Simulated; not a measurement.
# LaSe: the change of pressure with volume scale

Periodic Kohn-Sham DFT of a crystal at fixed atoms, scaled to volume_scale times the given cell; pressure positive in compression, energy less spherical unpolarised free atoms, largest_vzz the field gradient of largest size among the nuclei. The results are calculated, by an electronic-structure code.

The cell before it is scaled or strained (space group Fm-3m, No. 225):
```
CELL_PARAMETERS angstrom
0.00000 3.02400 3.02400
3.02400 0.00000 3.02400
3.02400 3.02400 0.00000
ATOMIC_POSITIONS crystal
La 0.00000 0.00000 0.00000
Se 0.50000 0.50000 0.50000
```

Settings of every row: method frozen-core PAW; functional PBEsol; relativity scalar; k mesh 7x7x7; filling fermi-dirac; smearing width 0.02 eV; wave cutoff 420 eV; paw set soft_2.

Atom start moment: 0 on all atoms.

Limits: PAW files made with PBE; no spin-orbit coupling on heavy atoms.

```
row  volume scale  V (Å³/atom)  pressure (GPa)
  1          0.94       25.994           4.144
  2          0.96       26.547           2.227
  3          0.98         27.1               ?
  4          0.99       27.377          -0.273
  5             1       27.653          -1.017
  6          1.01        27.93           -1.72
  7          1.02       28.206          -2.384
  8          1.04       28.759          -3.604
  9          1.06       29.312          -4.694
```

Question: what pressure should row 3 give?

Worked fit of pressure. Take u = (V_r/V)^(2/3) − 1 with V_r = 27.791 Å³ an atom, which is twice the finite (Eulerian) strain; such expansions in the strain, on which the Birch-Murnaghan equation of state is built, carry the rest volume and the bulk modulus. The shown rows have u = 0.04557, 0.031, 0.01006, 0.00332, -0.00332, -0.00983, -0.02257, -0.0349. Least squares give pressure = −1.372 + 105.969 × u + 318.53 × u² + 270 × u³ GPa; a parabola predicts inner rows, each left out in turn, worse (root mean square 0.0042 against 0.00076 GPa). The rows lie off it by 0.000, 0.000, 0.000, 0.000, 0.000, -0.001, 0.001, 0.000. The pressure vanishes at u = 0.0125, or V = 27.28 Å³ an atom, and there the bulk modulus at fixed shape and fractions is B = −V dP/dV = (2/3)(1 + u) dP/du = 77 GPa. The withheld row has u = 0.01693, so the fit gives −1.372 + 105.969 × (0.01693) + 318.53 × (0.01693)² + 270 × (0.01693)³ = 0.515 GPa.

The calculation gave 0.514 GPa. The fit lies 0.001 GPa (0.011 % of the column's range) above it, one unit of the last digit.

Time and hardware: 9 timed runs behind this (inputs of 2 atoms) took 2.3 to 13 s of wall time each (median 3.9 s), on one thread of Arm Neoverse V1 or Intel Xeon 6975P-C (Granite Rapids). Launch command: `dft run input.yaml --threads 1 --pin off --max-ram 3072MiB --backend cpu --events-out ev --progress --plain --runs-dir out`. The hosts were shared with other jobs. The program was a development build.
